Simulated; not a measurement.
The system is EuZn2P2.

```
Eu Zn P
1.0
     4.06419    0.00000    0.00000
    -2.03209    3.51969    0.00000
     0.00000    0.00000    6.91073
Eu Zn P
1 2 2
Cartesian
  0.0000 0.0000 0.0000
  0.0000 2.3465 4.3818
  2.0321 1.1732 2.5289
  0.0000 2.3465 1.8675
  2.0321 1.1732 5.0432
```

The cell is a database's computed one.

Program: an electronic-structure code. Alike in all runs: task band structure; potentials or basis all-electron LAPW, scalar-relativistic; spin collinear, ferromagnetic start; cell as given; k mesh 8 × 8 × 4; smearing fermi-dirac 0.05 eV; basis error allowed 0.002 eV/atom.

Task: Order these runs on this cell by their pressure, lowest first.
A. level r2SCAN; cutoff (eV) 234
B. level LDA; cutoff (eV) 235
C. level PBEsol; cutoff (eV) 235

Result: B (-5.6 GPa), C (-3.1 GPa), A (-0.3 GPa).

Caveats: an open f shell can end in a state above the lowest; a cell with one magnetic atom can't hold antiferromagnetic order, which such compounds often take.

Wall times with 5 atoms in the input: PBEsol band structure, 42 s; LDA band structure, 44 s; r2SCAN band structure, 58 s. They ran on 4 threads of Arm Neoverse V2. Each time covers all that its run computed. The hosts were shared, and the program was a development build.
